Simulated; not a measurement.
# NaNiO2 (C2/m): elastic constants with LDA

Aim: the elastic constants of NaNiO2 with LDA.

All numbers are computed with an electronic-structure code; they aren't measurements. Logs are shortened: lines on timing, memory, paths and dates and some standing lists are left out, and cuts for length are marked.

## 1. Starting point

The structure is monoclinic, space group C2/m (No. 12). The conventional cell has a = 5.330 Å, b = 2.860 Å, c = 5.590 Å, α = 90.00°, β = 110.50°, γ = 90.00°. Ni (site symmetry 2/m) is surrounded by 6 O at 1.95 to 2.17 Å. Na (site symmetry 2/m) has 6 O at 2.29 to 2.34 Å as nearest neighbours. O (site symmetry m) has 3 Ni at 1.95 to 2.17 Å as nearest neighbours.

## 2. Elastic constants, LDA, collinear spin, ferromagnetic start

Contents of input.yaml:

```yaml
crystal:
  lattice:
    - [2.665, -1.43, 0.0]
    - [2.665, 1.43, 0.0]
    - [-1.9576592612, 0.0, 5.2359975379]
  atoms:
    - { symbol: Ni, position: [0.0, 0.0, 0.0], spin: 1.0 }
    - { symbol: Na, position: [0.5, 0.5, 0.5] }
    - { symbol: O, position: [0.722, 0.722, 0.205] }
    - { symbol: O, position: [0.278, 0.278, 0.795] }
hamiltonian:
  xc: lda
  pseudopotentials: { kind: paw }
magnetization:
  spin_polarized: true
kpoints:
  mp_grid: { grid: [8, 8, 4] }
scf:
  occupations: { method: fermi_dirac, width: 0.05 }
output:
  forces: true
  stress: true
elastic:
  mode: relaxed_ion
  stencil: two_point
```

Potentials or basis: built-in PAW.

The run is started by

```console
$ dft run input.yaml --threads 2 --pin off --max-ram 5632MiB --backend cpu --events-out ev --progress --plain --runs-dir out
```

The log of the run:

```text
Warning: RAYON_NUM_THREADS=2 ignored (pool sized by the plan → 2); use --threads N
Engine: dft, x86_64-unknown-linux-gnu
Pseudopotentials: kind: paw
Pseudopotential: Ni, paw, valence charge 18, recommended cutoff 420 eV (normal), Ni.paw
Pseudopotential: Na, paw, valence charge 9, recommended cutoff 420 eV (normal), Na.paw
Pseudopotential: O, paw, valence charge 6, recommended cutoff 420 eV (normal), O.paw
Functional definition: SPW92
  exchange = slater_x
  correlation = pw_c
Crystal: 4 atoms, lattice volume = 39.908 Å³
Basis set: ecut = 420 eV, 775 PW (Γ)
Bands: 24, of which v1, the nominal top of the filled ones, is band 20 counted from 1 (19 counted from 0)
Symmetry: 4 space group operations
Space group: C2/m (ITA 12), of the structure as read, at distance tolerance 3.4e-5 Å
Magnetic group: BNS 12.58 (UNI 65), of the structure as read, at distance tolerance 3.4e-5 Å
k-points: 78 of 256
Non-local potential: Ni, projectors of the file, l = 0: 3, l = 1: 2, l = 2: 3, l = 3: 1
Non-local potential: Na, projectors of the file, l = 0: 3, l = 1: 2, l = 2: 1
Non-local potential: O, projectors of the file, l = 0: 2, l = 1: 2, l = 2: 1
PAW form: soft (Blöchl's): semilocal exchange-correlation on the pseudo side does not see the compensation charge
PAW frozen core: Ni, regenerated for the run's functional, and the local potential with it (the file was generated under x = pbe(κ = 0.804, μ = 0.2195149727645171), c = pbe(β = 0.06672455060314922))
PAW frozen core: Na, regenerated for the run's functional, and the local potential with it (the file was generated under x = pbe(κ = 0.804, μ = 0.2195149727645171), c = pbe(β = 0.06672455060314922))
PAW frozen core: O, regenerated for the run's functional, and the local potential with it (the file was generated under x = pbe(κ = 0.804, μ = 0.2195149727645171), c = pbe(β = 0.06672455060314922))
PAW one-centre angular grid: Ni, 590 points (default); XC on 64 Gauss nodes
PAW one-centre angular grid: Na, 110 points (default); XC on 64 Gauss nodes
PAW one-centre angular grid: O, 110 points (default); XC on 64 Gauss nodes
Initial density: superposition of atomic densities (chi_scale 0.1, normalization cell, long waves kept (reshape's long-wave potential 0.10 eV rms))
Starting moments: Σ|m| = 1 μB on 1 of 4 sites
Initial wavefunctions: pseudopotential atomic-orbital guess
Functional: x = slater, c = lda
SCF 1 converged in 15 iterations: F = -8349.978504 eV  dr2 = 1.02e-9
a single point of the input's cell can leave the moments in the input for a lower state (scf.lower_state_search): this run first made a single point of its cell. This run's own SCFs start from the density of the state that the single point found, with the moments in the input. The single point stayed on the moments in the input.
Initial density: read from a saved state, or passed on in memory by an earlier SCF of this step, an earlier step, the calling program or the single point that the run made first
Stability of the state it starts from, as read at its close in the collinear treatment: not read negative (Ritz values of 1 − χ₀K, real part plus size of imaginary part, from 0.99 to 1.0, by its mixing steps under the symmetry group of the SCF that read it); its run was given moments
Starting moments: Σ|m| = 1 μB on 1 of 4 sites; this step starts from the density that it was given
iter 1 solved again at ethr=3.99e-8 eV; its pass at ethr=3.10e-3 eV (dr2=1.56e-5 eV) is discarded
SCF iter   1: F=—  HF=-8349.978503 eV  |F-HF|=—  |Δ(HF+E_count)|=         —  Δρ=7.69e-7 (↑5.68e-7 ↓7.69e-7)  dr2=7.08e-10  dr2_m=7.35e-12  M=0.997 μB ∫|m|=1.018 μB  β_m=0.65  ethr=3.99e-8  ⟨swp⟩=3.0  Hψ=25512  notcnv=0
eigensolver tolerance schedule: the retry pair's looser diagonalisation over-reported the residual by 22007.59 of it (diagonalisation noise at 0.40 of the residual, at the tolerance the schedule requests for it); recorded, not acted on — ethr = c·dr2/N_el stays at c = 1.0e-1
preconditioner: auto → none  [metal: Δε(μ)=0.017 eV  Ē_g=15.217 eV  σ=0.050 eV  W_gap=0.09  n_scr=2 (ndim 8)  ℏωp=31.7 eV  f_vac=0.051  D(μ)=1.19/eV (n_scr^D=2)]
SCF iter   2: F=—  HF=-8349.978504 eV  |F-HF|=—  |Δ(HF+E_count)|=   1.31e-6  Δρ=7.65e-7 (↑6.09e-7 ↓7.65e-7)  dr2=6.25e-10  dr2_m=3.51e-12  M=0.997 μB ∫|m|=1.018 μB  β_m=0.37  ethr=1.81e-12  ⟨swp⟩=3.0  Hψ=8746  notcnv=0
SCF iter   3: F=—  HF=-8349.978504 eV  |F-HF|=—  |Δ(HF+E_count)|=  3.46e-11  Δρ=2.44e-7 (↑2.44e-7 ↓2.13e-7)  dr2=6.55e-11  dr2_m=8.42e-13  M=0.997 μB ∫|m|=1.018 μB  β_m=0.47  ethr=1.60e-12  ⟨swp⟩=2.0  Hψ=5087  notcnv=0
SCF iter   4: F=—  HF=-8349.978504 eV  |F-HF|=—  |Δ(HF+E_count)|=  3.64e-12  Δρ=1.50e-7 (↑9.49e-8 ↓1.50e-7)  dr2=1.24e-11  dr2_m=5.76e-13  M=0.997 μB ∫|m|=1.018 μB  β_m=0.44  ethr=1.68e-13 (applied; sched 1.00e-12)  ⟨swp⟩=2.0  Hψ=5201  notcnv=0
SCF iter   5: F=—  HF=-8349.978504 eV  |F-HF|=—  |Δ(HF+E_count)|=    0.00e0  Δρ=4.28e-8 (↑3.28e-8 ↓4.28e-8)  dr2=7.12e-13  dr2_m=2.40e-13  M=0.997 μB ∫|m|=1.018 μB  β_m=0.56  ethr=3.17e-14 (applied; sched 1.00e-12)  ⟨swp⟩=2.0  Hψ=6479  notcnv=0
[... 838 lines left out ...]
  E_smearing   = -0.008126  (= −TS)
  E_closure    = -0.000000  (closes the sum)
  Σ components = -8350.112519   (vs F -8350.112519, Δ=0.00e0)
--- Forces (eV/Å), atoms counted from 1 ---
  atom   1  Ni     0.00000000     0.00000000     0.00000000
  atom   2  Na     0.00000000     0.00000000     0.00000000
  atom   3  O      0.00000607     0.00000000     0.00000532
  atom   4  O     -0.00000607     0.00000000    -0.00000532
  max |Σ_I F_I| component: 0.00e0 eV/Å
--- Stress (GPa, compression-positive) ---
       -6.462257       0.000000      -0.209516
        0.000000      -9.197426       0.000000
       -0.209516       0.000000      -8.742981
  P = ⅓ Tr σ = -8.1342 GPa (-81.342 kbar)
--- Band table (eV; the first three rows and the last of 156) ---
  k-point 0 ↑: bands = ["-94.0976", "-55.0612", "-54.9792", "-54.6071", "-40.9674", "-13.5432", "-13.3970", "-13.3831", "-9.9467", "-8.0787", "2.8685", "3.7072", "4.0766", "7.0482", "7.1122", "7.1570", "7.2737", "7.4174", "8.1596", "9.8521", "10.6118", "12.6869", "16.7427", "18.6586"]
  k-point 1 ↑: bands = ["-94.0976", "-55.0612", "-54.9792", "-54.6071", "-40.9674", "-13.5578", "-13.3971", "-13.3832", "-9.8458", "-8.1913", "3.1452", "3.7144", "4.0956", "6.4808", "7.0677", "7.1332", "7.2744", "7.3849", "8.2552", "9.8797", "10.6331", "13.3831", "16.3878", "18.3919"]
  k-point 2 ↑: bands = ["-94.0976", "-55.0611", "-54.9791", "-54.6071", "-40.9674", "-13.5721", "-13.3971", "-13.3832", "-9.7308", "-8.3179", "3.4946", "3.7216", "4.1347", "5.8621", "7.0682", "7.1093", "7.2751", "7.3551", "8.2956", "9.9043", "10.6541", "14.4528", "15.5475", "18.2258"]
  k-point 77 ↓: bands = ["-93.2515", "-54.3608", "-54.3214", "-53.5320", "-40.9389", "-13.6663", "-13.4297", "-13.4201", "-8.3692", "-8.1753", "2.8536", "3.9846", "4.3595", "5.2476", "6.3114", "6.5128", "8.0415", "8.1889", "8.5314", "10.2111", "11.0289", "17.2690", "17.6976", "19.5750"]
--- Elastic constants: 6 strain directions × 2 members + reference (group order 4) ---
  dense FFT box of the reference and of every strained cell: 24×24×40
  strains applied: 11, 22, 33, 23, 13, 12; error gains: componentwise 1.00 (the most a stress slope's error grows in a printed constant), spectral 1.00 (1 for all six strains in a standard setting)
  reference relaxed by the batch: 7 steps; max|allowed force component| 1.39e0 eV/Å at the deck's positions, 6.07e-6 at the last accepted step, 6.07e-6 by the solve of record
  largest displacement 9.1e-2 Å; the constants are those of the deck's cell at these positions:
  atoms:
    - { symbol: Ni, position: [2.4360972460816623e-19, 2.4360972460816623e-19, 6.632614050340979e-19] }
    - { symbol: Na, position: [0.5, 0.5, 0.5] }
    - { symbol: O, position: [0.7124891372774232, 0.7124891372774232, 0.1878870436327178] }
    - { symbol: O, position: [0.28751086272257675, 0.28751086272257675, 0.8121129563672822] }
  C = ∂σ_k/∂η_j (tension-positive GPa; Voigt order 11 22 33 23 13 12):
       123.688    124.620     40.834      0.000     21.563      0.000
       121.831    232.333     48.322      0.000     -7.070      0.000
        38.729     48.809    170.056      0.000      6.811      0.000
         0.000      0.000      0.000     49.956      0.000      9.828
        21.378     -7.245      6.531      0.000     44.110      0.000
         0.000      0.000      0.000      9.792      0.000     75.600
  reference stress σ⁰ (GPa):      6.462      9.197      8.743     -0.000      0.210     -0.000
  C* (energy form; C + prestress term) asymmetry max|C*_kj − C*_jk| = 1.757e-1 GPa — a small one proves nothing (zero by symmetry where the batch's group is 432, −43m or m−3m); a large one is finite-difference/SCF noise where every solve meets its electron count
  moduli (Voigt/Reuss/Hill, GPa): K = 105.47/83.16/94.31   G = 54.90/36.23/45.56   E = 117.73   ν = 0.292
  mechanically stable: yes (min eigenvalue of sym C = 21.77 GPa)
  harmonic check of the ions' relaxations: strain 12: 1 pair too noisy to judge: this check cannot speak for C16 to C66 (a tighter `scf.convergence.dr2_threshold` may let it)
  the stresses are not corrected for the forces that the relaxations left standing (`elastic.f_tol`)
  strain η (Voigt 11):  stress-route row diagonal C_11 = 123.69 GPa, energy-path curvature d²(F+E_count+ΔE)/dδ²/Ω₀ = 125.06 GPa
         δ    σ_11 (GPa)             F (eV)   n_scf  n_hpsi   n_pw
    -2.000e-3       6.2125       -8350.1157157       2   31781    792   relax 3 steps, max|allowed force component| 3.78e-6 eV/Å
     2.000e-3       6.7073       -8350.1092539       2   31837    796   relax 4 steps, max|allowed force component| 3.38e-5 eV/Å
  strain η (Voigt 22):  stress-route row diagonal C_22 = 232.33 GPa, energy-path curvature d²(F+E_count+ΔE)/dδ²/Ω₀ = 232.02 GPa
         δ    σ_22 (GPa)             F (eV)   n_scf  n_hpsi   n_pw
    -2.000e-3       8.7268       -8350.1169179       2   31845    792   relax 3 steps, max|allowed force component| 4.82e-6 eV/Å
     2.000e-3       9.6561       -8350.1078258       2   31789    794   relax 3 steps, max|allowed force component| 2.87e-6 eV/Å
  strain η (Voigt 33):  stress-route row diagonal C_33 = 170.06 GPa, energy-path curvature d²(F+E_count+ΔE)/dδ²/Ω₀ = 170.87 GPa
         δ    σ_33 (GPa)             F (eV)   n_scf  n_hpsi   n_pw
    -2.000e-3       8.4010       -8350.1167489       2   31822    793   relax 3 steps, max|allowed force component| 3.92e-7 eV/Å
     2.000e-3       9.0812       -8350.1081007       2   31822    797   relax 3 steps, max|allowed force component| 6.36e-8 eV/Å
  strain η (Voigt 23):  stress-route row diagonal C_44 = 49.96 GPa, energy-path curvature d²(F+E_count+ΔE)/dδ²/Ω₀ = 46.26 GPa
         δ    σ_23 (GPa)             F (eV)   n_scf  n_hpsi   n_pw
    -2.000e-3      -0.0999       -8350.1124861       2   53879    794   relax 3 steps, max|allowed force component| 8.43e-6 eV/Å
     2.000e-3       0.0999       -8350.1124861       2   53778    794   relax 4 steps, max|allowed force component| 2.56e-7 eV/Å
  strain η (Voigt 13):  stress-route row diagonal C_55 = 44.11 GPa, energy-path curvature d²(F+E_count+ΔE)/dδ²/Ω₀ = 40.25 GPa
         δ    σ_13 (GPa)             F (eV)   n_scf  n_hpsi   n_pw
    -2.000e-3       0.1213       -8350.1125781       2   31846    794   relax 3 steps, max|allowed force component| 1.88e-7 eV/Å
     2.000e-3       0.2978       -8350.1124211       2   31797    796   relax 2 steps, max|allowed force component| 4.66e-5 eV/Å
  strain η (Voigt 12):  stress-route row diagonal C_66 = 75.60 GPa, energy-path curvature d²(F+E_count+ΔE)/dδ²/Ω₀ = 72.03 GPa
         δ    σ_12 (GPa)             F (eV)   n_scf  n_hpsi   n_pw
    -2.000e-3      -0.1512       -8350.1124755       2   53698    794   relax 3 steps, max|allowed force component| 5.85e-7 eV/Å
     2.000e-3       0.1512       -8350.1124755       2   53835    794   relax 4 steps, max|allowed force component| 1.89e-6 eV/Å
```

It took 2.1 min on 2 threads of Intel Xeon 6975P-C (Granite Rapids), shared host; peak memory 0.6 GiB.

Results:

| Property | Result |
| --- | --- |
| Free energy | -8350.1125 eV |
| Pressure | -8.1 GPa |
| Band gap on the k mesh | none (metal or under the smearing width) |
| Net moment | 0.99 μB per cell |
| Absolute moment | 1.00 μB per cell |
| Site moments | Ni +0.67; Na +0.01; O +0.13 μB |
| Voigt bulk modulus | 105 GPa |

Stress tensor (GPa, compression positive):
```
-6.46  0.00 -0.21
 0.00 -9.20  0.00
-0.21  0.00 -8.74
```

Elastic tensor in Voigt notation (GPa, in the Cartesian axes of the cell as first typed):
```
124 125  41   0  22   0
122 232  48   0  -7   0
 39  49 170   0   7   0
  0   0   0  50   0  10
 21  -7   7   0  44   0
  0   0   0  10   0  76
```

Caveat: the cell is more than 3 GPa from zero pressure, which shifts response properties; elastic constants of metals need much finer meshes, so these are rough; the pressure holds a Pulay correction of +0.9 GPa for the finite cutoff; a cell with one magnetic atom can't hold antiferromagnetic order, which such compounds often take; semilocal functionals often make such compounds metallic where correlation or magnetic order opens a gap, which also shifts bond lengths; the PAW data sets come from PBE, with cores solved anew for the run's functional, which leaves a small shift of forces and pressure.
